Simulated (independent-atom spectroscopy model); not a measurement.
## ScRh₃C: electron backscattering and penetration

Material: ScRh₃C, density 8.976 g/cm³ (from a DFT-relaxed cell). Monte Carlo simulation with 6000 electron tracks, free-atom Dirac elastic cross sections and the Joy-Luo stopping power; no straggling, secondaries or channelling.

Input settings:

```yaml
task: "sem"
elements: ["Sc", "Rh", "C"]
counts: [1, 3, 1]
density: 8.976   # g/cm^3
beam_energy: [2, 5, 30]   # keV
tilt: 30   # deg
```

Beam tilt 30° from the normal.

```csv
beam (keV),backscatter coefficient,mean exit energy / beam energy,depth holding 99 % of tracks (nm),median deposition depth (nm),radius holding 90 % of exits (nm)
2,0.37,0.71,30,8.4,14
5,0.40,0.72,110,32,62
30,0.40,0.74,1900,570,1100
```

Run: 1.3 s of CPU time on 1 thread of Intel(R) Xeon(R) Processor @ 2.60GHz (shared host), peak memory 0.87 GiB.
